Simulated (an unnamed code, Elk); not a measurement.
HfB: Fourier components of the all-electron density

```yaml
crystal:
  lattice:
    - [0.00000, 2.31000, 2.31000]
    - [2.31000, 0.00000, 2.31000]
    - [2.31000, 2.31000, 0.00000]
  atoms:
    - { symbol: Hf, position: [0.50000, 0.50000, 0.50000] }
    - { symbol: B, position: [0.00000, 0.00000, 0.00000] }
```

Atom numbers follow the list: Hf1, B2.

The cell comes from COD entry 1511179, which wasn't checked; take it as a given geometry.

Spin polarisation is left out, and whether a magnetic state lies lower isn't shown here.

No spin–orbit coupling, which matters for the heavy atoms here.

The calculation used Elk 11.2.3 with local patches, DFT, PBE, all-electron APW+lo, Dirac cores, scalar-relativistic bands.

Settings: a Γ-centred 12×12×12 k mesh, Fermi–Dirac smearing of 0.0544 eV, R·Kmax = 8 on the mean sphere radius, lmax = 10, no spin polarisation; the unnamed code's LAPW agrees with Elk's plain run of this crystal in finding no gap (where the two part, Elk's levels and gaps are left out).

|F| is in electrons for the cell listed above (2 atoms), for atoms at rest (no thermal factor, no anomalous dispersion); h k l refer to that cell's reciprocal vectors, one member of each set of equal d and |F|.

| h k l | count | d (Å) | sin θ/λ (1/Å) | F modulus (e) |
| --- | --- | --- | --- | --- |
| 1 0 0 | 8 | 2.6674 | 0.187 | ? |
| 0 1 1 | 6 | 2.3100 | 0.216 | 62.29 |
| 1 -1 0 | 12 | 1.6334 | 0.306 | 55.51 |
| 1 -1 1 | 24 | 1.3930 | 0.359 | ? |
| 0 0 2 | 8 | 1.3337 | 0.375 | 50.82 |
| 2 2 0 | 6 | 1.1550 | 0.433 | 47.41 |
| 2 -1 0 | 24 | 1.0599 | 0.472 | 41.99 |
| 1 2 -1 | 24 | 1.0331 | 0.484 | ? |
| 3 1 0 | 24 | 0.9431 | 0.530 | 42.07 |
| 1 -2 -2 | 24 | 0.8891 | 0.562 | 37.66 |
| 3 3 3 | 8 | 0.8891 | 0.562 | 37.63 |
| 2 0 -2 | 12 | 0.8167 | 0.612 | 38.26 |

Problem. Fill in the row 1 -1 1.

Solution. |F| = 48.43 e.

Problem. Fill in the row 1 2 -1.

Solution. |F| = 44.48 e.

Problem. Fill in the row 1 0 0.

Solution. |F| = 58.51 e.

Problem. What is F(000)?

Solution. The number of electrons in the cell, 77.

Wall time of the runs with 2 atoms in the input: unnamed code, 38 s. They ran on one thread (processor not recorded). The unnamed code was a development build.
